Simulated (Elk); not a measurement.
**MnSe under changes of volume**

One of the cells (20.443 Å³/atom); the others are scaled copies at fixed shape and fractional positions:

```xyz
2
Lattice="0.0000 2.7343 2.7343 2.7343 0.0000 2.7343 2.7343 2.7343 0.0000" Properties=species:S:1:pos:R:3 pbc="T T T"
Se    2.7343    2.7343    2.7343
Mn    0.0000    0.0000    0.0000
```

The cell is a database's computed one.

- Program: Elk 11.2.3 (patched build)
- Functional: PBEsol
- Potentials or basis: APW+lo converged
- rgkmax: 10
- k mesh: 8 × 8 × 8
- Occupations: fermi-dirac, width 0.05 eV
- Spin: collinear spin, ferromagnetic start
- Seed fields in the spheres: [0.0, 4.0] a.u.

| volume (Å³/atom) | energy over the lowest point (meV/atom) | moment (μB per cell) |
| --- | --- | --- |
| 19.216 | 0.00 | 4.63 |
| 19.625 | 8.53 | 4.66 |
| 20.034 | 20.30 | 4.67 |
| 20.443 | 35.25 | 4.69 |
| 20.851 | 52.57 | 4.72 |
| 21.260 | 71.60 | 4.76 |
| 21.669 | ? | ? |

What does the run at 21.669 Å³/atom give?

Energy over the lowest point 91.96 meV/atom; moment 4.80 μB per cell.

Worked out: A Birch-Murnaghan fit of order 3 (a polynomial in V^(-2/3)) to the other rows has its minimum at 18.68 Å³/atom, just outside them, with B0 = V·E''(V) = 98 GPa and B' = 7.3. It gives 92.26 meV/atom at 21.669 Å³/atom, against the run's 91.96. A parabola through the other rows of the moment, of slope 0.0992 μB per Å³/atom there, extrapolates to 4.80 μB, against the run's 4.80.

Energies are extrapolated to zero smearing.

Caveats: no other magnetic states were tried; a cell with one magnetic atom can't hold antiferromagnetic order, which such compounds often take.

Run times: 7 timed runs behind this (PBEsol equation of state; inputs of 2 atoms) needed 66 to 72 s of wall time each (median 70 s), on 4 threads of Arm Neoverse V1. Launch command: `OMP_NUM_THREADS=4 elk`. The hosts were shared with other jobs, which can slow a run.
